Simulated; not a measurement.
# PrBi (P4/mmm): single point with PBE

Aim: the single point of PrBi with PBE.

All numbers are computed with an electronic-structure code; they aren't measurements. Logs are shortened: lines on timing, memory, paths and dates and some standing lists are left out, and cuts for length are marked.

### Step 1. The crystal as given

The structure is tetragonal, space group P4/mmm (No. 123). Conventional cell: a = 4.278 Å, b = 4.278 Å, c = 3.479 Å, α = 90.00°, β = 90.00°, γ = 90.00°. Around Bi (site symmetry 4/mmm) lie 2 Bi at 3.48 Å and 8 Pr at 3.49 Å. Around Pr (site symmetry 4/mmm) lie 2 Pr at 3.48 Å and 8 Bi at 3.49 Å.

Measurements of this composition are mostly on another form, of space group No. 225.

### Step 2. Single point, PBE, collinear spin, ferromagnetic start

The input, input.yaml:

```yaml
crystal:
  lattice:
    - [4.277754, 0.0, 0.0]
    - [0.0, 4.277754, 0.0]
    - [0.0, 0.0, 3.479019]
  atoms:
    - { symbol: Bi, position: [0.0, 0.0, 0.0] }
    - { symbol: Pr, position: [0.5, 0.5, 0.5], spin: 2.0 }
hamiltonian:
  xc: pbe
  pseudopotentials: { kind: paw }
magnetization:
  spin_polarized: true
kpoints:
  mp_grid: { grid: [6, 6, 8] }
scf:
  occupations: { method: gaussian, width: 0.05 }
output:
  forces: true
  stress: true
  eigenvalues: true
```

Potentials or basis: built-in PAW.

On the command line:

```console
$ dft run input.yaml --threads 2 --pin off --max-ram 5632MiB --backend cpu --events-out ev --progress --plain --runs-dir out
```

Output:

```text
Warning: where this run starts from atoms, the 4f shell of Pr (site 1, from 0) starts with a moment of 2.02 μB, by Hund's first rule and in the place of the 2.00 μB that the deck gives it, the electrons of either spin spread evenly over its orbitals. The first iterations hold it so, then one of them chooses the order of the orbitals in the run's own bands; that SCF has its whole band count from the start. To start from spheres of the given moment, with no order chosen, type scf.initial_density.shell_occupations: []
Warning: RAYON_NUM_THREADS=2 ignored (pool sized by the plan → 2); use --threads N
band count auto-derived: 23 (N_el = 28.0; filled up to band 14; 19 by the electrons, moments and atoms)
Engine: dft, aarch64-unknown-linux-gnu
Pseudopotentials: kind: paw
Pseudopotential: Bi, paw, valence charge 15, recommended cutoff 420 eV (normal), Bi.paw
Pseudopotential: Pr, paw, valence charge 13, recommended cutoff 420 eV (normal), Pr.paw
Functional definition: PBE
  parameter kappa = 0.804
  parameter beta = 0.06672455060314922
  exchange = pbe_x(kappa = kappa, mu = beta*pi^2/3)
  correlation = pbe_c(beta = beta)
Crystal: 2 atoms, lattice volume = 63.663 Å³
Basis set: ecut = 420 eV, 1259 PW (Γ), exchange–correlation on 60×60×48 points (8 copies of the dense FFT grid, shifted against one another)
Bands: 23, of which v1, the nominal top of the filled ones, is band 14 counted from 1 (13 counted from 0)
Symmetry: 16 space group operations
Space group: P4/mmm (ITA 123), of the structure as read, at distance tolerance 4.0e-5 Å
Magnetic group: BNS 123.339 (UNI 999), of the structure as read, at distance tolerance 4.0e-5 Å
k-points: 50 of 288
Non-local potential: Bi, projectors of the file, l = 0: 2, l = 1: 2, l = 2: 2, l = 3: 2
Non-local potential: Pr, projectors of the file, l = 0: 3, l = 1: 2, l = 2: 2, l = 3: 3
PAW form: soft (Blöchl's): semilocal exchange-correlation on the pseudo side does not see the compensation charge
PAW one-centre angular grid: Bi, 590 points (default); XC on 64 Gauss nodes
PAW one-centre angular grid: Pr, 590 points (default); XC on 64 Gauss nodes
Initial density: superposition of atomic densities (chi_scale 0.1, normalization cell, long waves kept (reshape's long-wave potential 0.00 eV rms))
Initial wavefunctions: pseudopotential atomic-orbital guess
Functional: x = pbe(κ = 0.804, μ = 0.2195149727645171), c = pbe(β = 0.06672455060314922)
SCF iter   1: F=—  HF=-19339.486352 eV  |F-HF|=—  |Δ(HF+E_count)|=         —  Δρ=4.10e-2 (↑4.10e-2 ↓3.41e-2)  dr2=5.44e0  dr2_m=4.53e-1  M=2.121 μB ∫|m|=2.264 μB  β_m=0.30  ethr=3.10e-3  ⟨swp⟩=5.5  Hψ=9028  notcnv=0  defer=2
preconditioner: auto → Kerker (q_TF=auto, 2.379 Å⁻¹)  [metal: Δε(μ)=0.014 eV  Ē_g=13.226 eV  σ=0.050 eV  W_gap=0.15  n_scr=18 (ndim 8)  ℏωp=23.7 eV  f_vac=0.000  D(μ)=3.39/eV (n_scr^D=30)]
spin=Collinear: Kerker preconditioning applied to the charge; magnetization (m = ρ↑ − ρ↓) channel mixes plain (no charge-response kernel on spin).
SCF iter   2: F=—  HF=-19335.727821 eV  |F-HF|=—  |Δ(HF+E_count)|=    3.76e0  Δρ=2.86e-2 (↑2.86e-2 ↓2.39e-2)  dr2=2.77e0  dr2_m=2.17e-1  M=2.082 μB ∫|m|=2.238 μB  β_m=0.62  ethr=3.10e-3  ⟨swp⟩=2.6  Hψ=4566  notcnv=0  defer=222
SCF iter   3: F=—  HF=-19332.590678 eV  |F-HF|=—  |Δ(HF+E_count)|=    3.14e0  Δρ=7.92e-3 (↑7.92e-3 ↓3.95e-3)  dr2=5.67e-2  dr2_m=1.38e-2  M=2.300 μB ∫|m|=2.418 μB  β_m=0.63  ethr=3.10e-3  ⟨swp⟩=3.0  Hψ=5004  notcnv=0  defer=204
SCF iter   4: F=—  HF=-19332.417155 eV  |F-HF|=—  |Δ(HF+E_count)|=   1.74e-1  Δρ=4.30e-3 (↑4.30e-3 ↓3.93e-3)  dr2=1.42e-2  dr2_m=6.38e-3  M=2.434 μB ∫|m|=2.543 μB  β_m=0.82  ethr=2.03e-4  ⟨swp⟩=3.6  Hψ=5517  notcnv=0  defer=132
[... 45 lines left out ...]
SCF iter  20: F=—  HF=-19332.676105 eV  |F-HF|=—  |Δ(HF+E_count)|=   3.22e-7  Δρ=4.86e-6 (↑4.86e-6 ↓1.54e-6)  dr2=1.94e-8  dr2_m=3.53e-9  M=2.689 μB ∫|m|=2.804 μB  β_m=1.00  ethr=2.89e-11  ⟨swp⟩=3.0  Hψ=8189  notcnv=0  defer=456
SCF iter  21: F=—  HF=-19332.676105 eV  |F-HF|=—  |Δ(HF+E_count)|=   3.24e-8  Δρ=1.96e-6 (↑1.96e-6 ↓4.75e-7)  dr2=2.26e-9  dr2_m=6.47e-10  M=2.689 μB ∫|m|=2.804 μB  β_m=1.00  ethr=2.89e-11  ⟨swp⟩=2.6  Hψ=8001  notcnv=0  defer=456
SCF iter  22: F=-19332.676105 eV  HF=-19332.676105 eV  |F-HF|=3.38e-9  |Δ(HF+E_count)|=   3.27e-9  Δρ=2.52e-6 (↑2.52e-6 ↓2.65e-7)  dr2=3.90e-9  dr2_m=9.12e-10  M=2.689 μB ∫|m|=2.804 μB  ethr=8.08e-12  ⟨swp⟩=7.5  Hψ=21031  notcnv=0
SCF 2 converged in 22 iterations: F = -19332.676105 eV  dr2 = 3.90e-9
SCF converged after 22 iterations
Magnetization: 2.6894 μB (15.3447 up, 12.6553 down)
Absolute magnetization: 2.8064 μB (∫|ρ↑−ρ↓|, with the PAW one-centre terms)
Spin contamination: 0.0397 ħ² per cell (⟨S²⟩ above its minimum at these occupations)
Per-site moments (μB) at R_I (Å): [(-0.05089814651471353, 1.4350953375000002), (2.523969403834845, 1.4350953375000002)]
Free energy (F): -19332.676105 eV
Harris-Foulkes:  -19332.676105 eV  (|F-HF|=3.38e-9)
Internal energy: -19332.670403 eV  (E = F + TS)
E sigma→0 (E₀):  -19332.673254 eV
Entropy (-TS):   -0.005702 eV (-2.851 meV/atom)
Fermi energy:    12.457171 eV
--- Per-component energies (eV) ---
  E_band       = -87.310818
  E_kinetic    = 641.600800
  E_local      = -2012.064721  (includes V_loc(G=0)·N_el)
  E_nonlocal   = 631.183167
  E_hartree    = 665.888207
  E_xc         = -371.636986
  E_vxc        = -385.759510  (∫ρ·V_xc dr)
  E_paw        = -16312.945943  (= ΣΔE_a)
  E_vpaw       = -294.047755  (= ΣTr[D̂ρ^β])
  E_aug_tail   = -0.000447  (compensation charges beyond the density's cutoff)
  E_ewald      = -2574.694481
  E_smearing   = -0.005702  (= −TS)
  E_closure    = 0.000000  (closes the sum)
  Σ components = -19332.676105   (vs F -19332.676105, Δ=0.00e0)
--- Forces (eV/Å), atoms counted from 1 ---
  atom   1  Bi     0.00000000     0.00000000     0.00000000
  atom   2  Pr     0.00000000     0.00000000     0.00000000
  max |Σ_I F_I| component: 0.00e0 eV/Å
--- Stress (GPa, compression-positive) ---
       -0.881585       0.000000      -0.077051
        0.000000      -0.324327       0.000000
       -0.077017       0.000000      -0.040192
  P = ⅓ Tr σ = -0.4154 GPa (-4.154 kbar)
--- Band table (eV; the first three rows and the last of 208) ---
  k-point 0 ↑: bands = ["-23.7661", "-10.0791", "-9.9573", "-9.9550", "-9.9034", "-9.8949", "-5.7929", "-5.7710", "-5.3341", "0.8086", "11.2349", "11.4802", "11.5705", "11.6508", "12.3061", "12.4949", "12.8455", "12.9013", "13.0251", "13.1912", "13.5921", "14.5586", "14.7939"]
  k-point 1 ↑: bands = ["-23.7513", "-10.0560", "-9.9662", "-9.9640", "-9.9025", "-9.8939", "-5.7707", "-5.7495", "-5.5167", "1.0022", "11.4806", "11.5544", "11.6303", "11.6830", "12.1232", "12.4801", "12.7583", "12.8572", "13.0416", "13.1116", "13.5116", "13.5484", "14.8673"]
  k-point 2 ↑: bands = ["-23.7153", "-10.0006", "-9.9876", "-9.9854", "-9.9003", "-9.8915", "-5.9317", "-5.7167", "-5.6921", "1.5230", "10.2312", "11.4224", "11.5030", "11.9821", "12.1593", "12.4295", "12.5795", "12.9244", "13.0822", "13.0970", "13.3489", "14.1725", "15.0492"]
  k-point 103 ↓: bands = ["-22.5199", "-10.0351", "-10.0320", "-9.9387", "-9.9128", "-9.8765", "-5.3123", "-4.8794", "-4.8584", "2.9073", "8.4918", "9.1523", "9.1580", "14.0045", "14.0195", "14.0887", "14.1660", "14.4038", "14.5611", "14.6342", "16.5597", "16.6626", "17.4134"]
```

Wall time 45 s (2 threads of Arm Neoverse V1, shared host); peak memory 0.47 GiB.

What came out:

```yaml
Free_energy: -19332.6761 eV
Pressure: -0.4 GPa
Band_gap_on_the_k_mesh: none (metal or under the smearing width)
Net_moment: 2.69 μB per cell
Absolute_moment: 2.81 μB per cell
Site_moments: Bi -0.05; Pr +2.52 μB
```

Caveat: the magnetic or orbital state may not be the lowest; spin-orbit coupling is left out, which moves the levels of the heavy elements; without U or exact exchange the f levels are misplaced, which can close gaps and shift moments and volumes. The state reached can hang on the start; a lower one may exist.
